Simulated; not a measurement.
Level of theory: DFT PBE, scalar-relativistic, plane waves, PAW. Settings: cutoff 420 eV, Γ-centred meshes no coarser than 0.19 Å⁻¹ for metals and 0.3 Å⁻¹ for insulators (2π included), Gaussian smearing.

Temperature and zero-point effects are left out. Larger cells and other orderings weren't all tried, so the list isn't exhaustive. The k mesh leaves about 4 meV/atom of noise in metals. Spin–orbit coupling is left out. No run is spin-polarised.

5 distinct structures were compared, and only named types are asked about.

(1) Which is lower for ScRe2, the hexagonal Laves (C14) or the AlB2 structure, and by how much?

(2) Which is lower for ScRe2, the AlB2 or the fluorite structure, and by how much?

(3) Which is lower for ScRe2, the fluorite or the hexagonal Laves (C14) structure, and by how much?

Answers

(1) The hexagonal Laves (C14) structure, by 739 meV/atom. It takes 17.4 Å³/atom against 20.0.

(2) The AlB2 structure, by 1171 meV/atom. It takes 20.0 Å³/atom against 18.9.

(3) The hexagonal Laves (C14) structure, by 1910 meV/atom. It takes 17.4 Å³/atom against 18.9.

Cost: 7 of the runs behind this (PBE cell relaxation; inputs of 2 to 12 atoms) needed 16 s to 5.2 min of wall time each (median 87 s), on 1 to 4 threads of various AMD EPYC and Arm Neoverse processors (where recorded). Some hosts were shared with other jobs. The program was a development build.
